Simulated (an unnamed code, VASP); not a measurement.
LiHF2 in VASP and in the unnamed code

INCAR

```
ALGO = Normal
EDIFF = 1E-7
ENCUT = 520
ISIF = 2
ISMEAR = 0
LASPH = T
LCHARG = F
LREAL = F
LWAVE = F
NBANDS = 17
NELM = 100
PREC = Accurate
SIGMA = 0.05
```

KPOINTS

```
k-points
0
Gamma
  10 10 6
```

File POSCAR:

```
LiHF2
1.0
    2.4860430577     -1.4422541094     -0.2374651971
    2.4860430577      1.4422541094     -0.2374651971
   -2.8576321075      0.0000000000      4.6222088918
Li H F
1 1 2
Direct
    0.0000000000      0.0000000000      0.0000000000
    0.0000000000      0.0000000000      0.5000000000
    0.2663705025      0.1560577464      0.7659016177
    0.9119555925      0.8016428364      0.2410867297
```

Input for the unnamed code:

```yaml
crystal:
  lattice:
    - [2.4860430577, -1.4422541094, -0.2374651971]
    - [2.4860430577, 1.4422541094, -0.2374651971]
    - [-2.8576321075, 0.0, 4.6222088918]
  atoms:
    - { symbol: Li, position: [0.0, 0.0, 0.0] }
    - { symbol: H, position: [0.0, 0.0, 0.5] }
    - { symbol: F, position: [0.2663705025, 0.1560577464, 0.7659016177] }
    - { symbol: F, position: [0.9119555925, 0.8016428364, 0.2410867297] }
basis:
  ecutwfc: 420
kpoints:
  mp_grid: { grid: [10, 10, 6] }
hamiltonian:
  xc: lda
scf:
  occupations: { method: gaussian, width: 0.05 }
output:
  forces: true
  stress: true
  eigenvalues: true
```

Change from the starting cell: all F atoms moved +0.225 Å, as atom 3 along Cartesian [1 -1 0].

Alike in both runs: task single point; functional LDA; k mesh 10 × 10 × 6; occupations gaussian, width 0.05 eV; no spin polarisation.

|  | VASP | unnamed code |
| --- | --- | --- |
| version | VASP 6.6.1 | unnamed code |
| potentials or method | VASP PAW LDA potentials, release 64 (Li_sv, H, F) | scalar-relativistic, plane waves, PAW |
| plane-wave cutoff (eV) | 520 | 420 |
| valence electrons in the cell | 18 | 18 |

|  | VASP | unnamed code | unnamed code less VASP |
| --- | --- | --- | --- |
| gap on the k mesh at the Fermi level (eV) | 7.97 | 8.00 | +0.036 |
| least direct gap on the mesh (eV) | 7.97 | 8.00 | +0.036 |
| rms of the force components (eV/Å) | 0.506 | 0.526 | +0.0199 |

Atom by atom the forces differ by 0.040 eV/Å (rms over components).

Caveats: forces of over 1 eV/Å show positions far from the minimum, so gaps and moduli don't describe the material at rest. A k mesh can miss the band edges.
